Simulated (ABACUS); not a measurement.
# Cl in ABACUS: the effect of target pressure

The system is Cl.

```
CELL_PARAMETERS angstrom
3.14500 -2.25000 0.00000
3.14500 2.25000 0.00000
0.00000 0.00000 8.21000
ATOMIC_POSITIONS crystal
Cl 0.37000 0.63000 0.40000
Cl 0.13000 0.87000 0.90000
Cl 0.63000 0.37000 0.60000
Cl 0.87000 0.13000 0.10000
```

Alike in all runs:

```yaml
Program: ABACUS 3.10.1
Task: relaxation of cell and atoms
Functional: PBE
Potentials_or_basis: PseudoDojo NC SR 0.4.1 PBE standard
Cutoff: 789 eV
Density_cutoff: 3157 eV
Basis: plane waves
k_mesh: 5 × 5 × 3
Occupations: fermi-dirac, width 0.05 eV
Spin: no spin polarisation
```

Each run relaxes the cell or the atoms first.

Problem. One run gave: relaxed volume 15.50 Å³/atom; gap on the mesh 1.63 eV. Which target pressure did it use?
A. 10 GPa
B. 5 GPa
C. 30 GPa
D. 20 GPa
E. 0 GPa

Solution. C.

```tsv
target pressure	relaxed volume (Å³/atom)	gap on the mesh (eV)
0 GPa	32.75	2.40
5 GPa	22.00	2.15
10 GPa	19.47	1.97
20 GPa	16.94	1.77
30 GPa	15.50	1.63
```

Caveats: an odd mesh through Γ misses points on the zone boundary, where band edges often lie; the volume moved by over 15 % (some runs); the volume moved by +13 % from the deposited cell, more than functionals usually miss (some runs).

Run times: 5 timed runs behind this (PBE cell relaxation; inputs of 4 atoms) took 5.5 to 9.1 min of wall time each (median 6.2 min), on 4 MPI ranks of AMD EPYC (Zen 3). Launch command: `OMP_NUM_THREADS=1 mpirun -np 4 abacus > log`. The hosts were shared with other jobs.
